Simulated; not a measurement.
# InRh: response to a displaced atom

Aim: deform InRh (atom 2 (Rh) moved by (0.000, 0.000, 0.030) Å) and compute stress, forces and field gradients with LAPW, PAW and all-electron datasets made for the crystal.

Program: an electronic-structure code. Level of theory: DFT r²SCAN, scalar-relativistic. These are calculated values, not measurements.

### 1 The structure to begin with

It takes space group Pm-3m (No. 221, cubic). The conventional cell has a = 3.210 Å, b = 3.210 Å, c = 3.210 Å, α = 90.00°, β = 90.00°, γ = 90.00°. Around In (site symmetry m-3m) lie 8 Rh at 2.78 Å. Rh (site symmetry m-3m) is surrounded by 8 In at 2.78 Å.

Coordinates:

```xyz
2
Lattice="3.2097 0.0000 0.0000 0.0000 3.2097 0.0000 0.0000 0.0000 3.2097" Properties=species:S:1:pos:R:3 pbc="T T T"
In    0.0000    0.0000    0.0000
Rh    1.6048    1.6048    1.6048
```

Atoms are numbered in the order of the input: In1, Rh2.

### 2 The deformed structure

Space group Pm-3m before, P4mm after.

### 3 Full-potential LAPW

File input.yaml:

```yaml
crystal:
  lattice:
    - [3.20967535, 0.0, 0.0]
    - [0.0, 3.20967535, 0.0]
    - [0.0, 0.0, 3.20967535]
  atoms:
    - { symbol: In, position: [0.0, 0.0, 0.0] }
    - { symbol: Rh, position: [0.5, 0.5, 0.5093467397] }
kpoints:
  mp_grid: { grid: [11, 11, 11] }
scf:
  occupations: { method: fermi_dirac, width: 0.03 }
hamiltonian:
  xc: r2scan
  pseudopotentials: { kind: all_electron, lapw: { basis_error: 0.00025 } }
output:
  forces: true
  stress: true
  eigenvalues: true
```

Started as:

```
$ dft run input.yaml --threads 1 --pin off --max-ram 2048MiB --backend cpu --events-out ev --progress --plain --runs-dir out
```

Standard output, cut to the lines that bear on the results:

```text
LAPW: plane waves up to 8.926 Å⁻¹, error target 2.5e-4 eV per atom; small_component_spin mean_spin; Rh in spheres of 1.373 Å, 27 of its electrons in bands, Dirac shells []; In in spheres of 1.389 Å, 21 of its electrons in bands, Dirac shells []
[...]
Pseudopotentials: kind: all_electron
Pseudopotential: In, LAPW, valence charge 21, Koelling and Harmon's equation, gaussian nucleus
Pseudopotential: Rh, LAPW, valence charge 27, Koelling and Harmon's equation, gaussian nucleus
Functional definition: r2SCAN
[...]
Crystal: 2 atoms, lattice volume = 33.066 Å³
Basis set: ecut = 303.5390627374705 eV, 389 PW (Γ), exchange–correlation at level 3
Bands: 29, of which v1, the nominal top of the filled ones, is band 24 counted from 1 (23 counted from 0)
Symmetry: 8 space group operations
Space group: P4mm (ITA 99), of the structure as read, at distance tolerance 3.2e-5 Å
k-points: 126 of 1331 (time reversal used)
[...]
SCF iter   1: F=—  HF=-290275.317010 eV  |F-HF|=—  |Δ(HF+E_count)|=         —  Δρ=2.04e-2  dr2=1.59e-1  dr2_τ=1.77e-1  ethr=3.31e-4  ⟨swp⟩=3.0  Hψ=24550  notcnv=0
[...]
the basis was enlarged: its passes take 6.9 MiB over the memory plan, 1 of 1 planned eigensolver slots
[...]
SCF iter  10: F=-290275.226503 eV  HF=-290275.226503 eV  |F-HF|=4.54e-8  |Δ(HF+E_count)|=   2.14e-8  Δρ=9.30e-6  dr2=4.08e-8  dr2_τ=7.04e-8  ethr=2.58e-10  ⟨swp⟩=2.0  Hψ=10489  notcnv=0
[...]
SCF converged after 10 iterations
Free energy (F): -290275.226503 eV
[...]
E sigma→0 (E₀):  -290275.223708 eV
Entropy (-TS):   -0.005590 eV (-2.795 meV/atom)
Fermi energy:    21.400307 eV
[...]
--- Forces (eV/Å), atoms counted from 1 ---
  atom   1  In     0.00000000     0.00000000     0.17849054
  atom   2  Rh     0.00000000     0.00000000    -0.17850829
[...]
--- Stress (GPa, compression-positive) ---
       -0.717095       0.000000       0.000000
        0.000000      -0.717095       0.000000
        0.000000       0.000000      -0.786112
  P = ⅓ Tr σ = -0.7401 GPa (-7.401 kbar)
--- Band table (eV; the first three rows and the last of 126) ---
[...]
```

Run time: 60 s. Hardware: 1 thread, shared host.

Result: pressure -0.74 GPa; no gap; largest force 0.179 eV/Å.

### 4 PAW on the default files

input.yaml: that of step 3 with these lines changed.

```diff
@@ -14,3 +14,3 @@
   xc: r2scan
-  pseudopotentials: { kind: all_electron, lapw: { basis_error: 0.00025 } }
+  pseudopotentials: { kind: paw }
 output:
@@ -19 +19,2 @@
   eigenvalues: true
+  efg: { contact_densities: true }
```

Started as:

```
$ dft run input.yaml --threads 1 --pin off --max-ram 2048MiB --backend cpu --events-out ev --progress --plain --runs-dir out
```

Standard output, cut to the lines that bear on the results:

```text
Rh, In: output.efg is read without spin–orbit coupling, which moves field gradients at and beside such atoms by some per cent and up to a factor of two; PAW files take it under magnetization.noncollinear and magnetization.spin_orbit
[...]
Pseudopotentials: kind: paw
Pseudopotential: In, paw, valence charge 13, recommended cutoff 500 eV (meta_gga)
Pseudopotential: Rh, paw, valence charge 17, recommended cutoff 500 eV (meta_gga)
[... 1 set-up line as earlier in the session ...]
[...]
Crystal: 2 atoms, lattice volume = 33.066 Å³
Basis set: ecut = 500 eV, 847 PW (Γ), exchange–correlation on 96×96×96 points (64 copies of the dense FFT grid, shifted against one another)
Bands: 19, of which v1, the nominal top of the filled ones, is band 15 counted from 1 (14 counted from 0)
[... 2 set-up lines as earlier in the session ...]
[...]
  atom   1  In    -0.00000000     0.00000000     0.17835256
  atom   2  Rh     0.00000000     0.00000000    -0.17826757
[...]
--- Stress (GPa, compression-positive) ---
       -0.807782       0.000000       0.000000
        0.000000      -0.807782       0.000000
        0.000000       0.000000      -0.876902
  P = ⅓ Tr σ = -0.8308 GPa (-8.308 kbar)
--- PAW observables at the nuclei: V_zz in 10²¹ V/m², potentials from the cell's mean, atoms counted from 1 ---
  atom   1  In V_zz =    +0.049924   η = 0.0000   by run symmetry: allowed
            electrostatic potential = -7948.817313 V   contact ρ = 1132254.334574 e/Å³
  atom   2  Rh V_zz =    +0.011180   η = 0.0000   by run symmetry: allowed
            electrostatic potential = -7026.743661 V   contact ρ = 789307.385438 e/Å³
--- Band table (eV; the first three rows and the last of 126) ---
  k-point 0: bands = ["-62.6021", "-29.7247", "-29.7247", "-29.7246", "2.2058", "2.2059", "2.7114", "2.7117", "2.7117", "7.0893", "14.3254", "14.3269", "16.4925", "16.4925", "16.4929", "22.7306", "22.7306", "22.7359", "29.4013"]
[...]
```

Wall time 11 s (1 thread, shared host).

In short: pressure -0.83 GPa; no gap; largest force 0.178 eV/Å; Vzz In1 0.05 (η = 0.00), Rh2 0.01 (η = 0.00) (10²¹ V/m²).

### 5 Datasets made for this crystal

input.yaml: that of step 4 with these lines changed.

```diff
@@ -14,3 +14,3 @@
   xc: r2scan
-  pseudopotentials: { kind: paw }
+  pseudopotentials: { kind: all_electron, datasets: crystal }
 output:
```

Started as:

```
$ dft run input.yaml --threads 1 --pin off --max-ram 2048MiB --backend cpu --events-out ev --progress --plain --runs-dir out
```

Standard output, cut to the lines that bear on the results:

```text
[...]
band count auto-derived: 20 (N_el = 30.0; filled up to band 15; 19 by the electrons, moments and atoms)
Rh, In: output.efg is read without spin–orbit coupling, which moves field gradients at and beside such atoms by some per cent and up to a factor of two; PAW files take it under magnetization.noncollinear and magnetization.spin_orbit
[...]
[... 1 set-up line as earlier in the session ...]
Pseudopotential: In, paw, valence charge 13, recommended cutoff 260 eV (normal), Koelling and Harmon's equation, gaussian nucleus
Pseudopotential: Rh, paw, valence charge 17, recommended cutoff 260 eV (normal), Koelling and Harmon's equation, gaussian nucleus
[... 1 set-up line as earlier in the session ...]
[...]
Crystal: 2 atoms, lattice volume = 33.066 Å³
Basis set: ecut = 260 eV, 305 PW (Γ), exchange–correlation on 72×72×72 points (27 copies of the dense FFT grid, shifted against one another)
[...]
  atom   1  In     0.00000000     0.00000000     0.17861406
  atom   2  Rh    -0.00000000     0.00000000    -0.17859923
[...]
--- Stress (GPa, compression-positive) ---
       -0.723685       0.000000       0.000000
        0.000000      -0.723685       0.000000
        0.000000       0.000000      -0.792830
  P = ⅓ Tr σ = -0.7467 GPa (-7.467 kbar)
--- PAW observables at the nuclei: V_zz in 10²¹ V/m², potentials from the cell's mean, atoms counted from 1 ---
  atom   1  In V_zz =    +0.050124   η = 0.0000   by run symmetry: allowed
            electrostatic potential = -7948.421373 V   contact ρ = 1131040.273162 e/Å³
  atom   2  Rh V_zz =    +0.011369   η = 0.0000   by run symmetry: allowed
            electrostatic potential = -7027.434571 V   contact ρ = 788599.366907 e/Å³
--- Band table (eV; the first three rows and the last of 126) ---
  k-point 0: bands = ["-59.0914", "-26.2075", "-26.2075", "-26.2074", "5.7141", "5.7142", "6.2186", "6.2189", "6.2189", "10.6154", "17.8471", "17.8485", "20.0144", "20.0144", "20.0148", "26.2499", "26.2499", "26.2552"]
[...]
```

Wall time 38 s (1 thread, shared host).

Result: pressure -0.75 GPa; no gap; largest force 0.179 eV/Å; Vzz In1 0.05 (η = 0.00), Rh2 0.01 (η = 0.00) (10²¹ V/m²).

### 6 Stress and forces compared

Stress (GPa, compression positive):

```
          method     xx     yy     zz    yz    xz    xy
            LAPW  -0.72  -0.72  -0.79  0.00  0.00  0.00
             PAW  -0.81  -0.81  -0.88  0.00  0.00  0.00
crystal datasets  -0.72  -0.72  -0.79  0.00  0.00  0.00
```

Forces (eV/Å):

```
atom  LAPW x  LAPW y  LAPW z  PAW x  PAW y   PAW z  crystal datasets x  crystal datasets y  crystal datasets z
 In1   0.000   0.000   0.178  0.000  0.000   0.178               0.000               0.000               0.179
 Rh2   0.000   0.000  -0.179  0.000  0.000  -0.178               0.000               0.000              -0.179
```

| method | pressure (GPa) | largest force (eV/Å) | Vzz In1 (10²¹ V/m²) | Vzz Rh2 (10²¹ V/m²) | SCF cycles, all passes | time |
| --- | --- | --- | --- | --- | --- | --- |
| LAPW | -0.74 | 0.179 | – | – | 10 | 60 s |
| PAW | -0.83 | 0.178 | 0.05 | 0.01 | 7 | 11 s |
| crystal datasets | -0.75 | 0.179 | 0.05 | 0.01 | 11 | 38 s |

### 7 Summary of results

| quantity | value |
| --- | --- |
| pressure | LAPW -0.74, PAW -0.83, crystal datasets -0.75 GPa |
| largest shear or deviatoric stress (LAPW) | 0.05 GPa |
| force on Rh2 along the move | -0.179 eV/Å |

What this shows: The force on Rh2 points against the move, a stiffness of 5.95 eV/Å² with all periodic images moving together. No run of the undeformed cell stands beside it, so the pressure holds what the given cell had before the change. PAW: stress within 0.09 GPa of LAPW, forces within 1 meV/Å. Crystal datasets: stress within 0.01 GPa of LAPW, forces within 1 meV/Å.
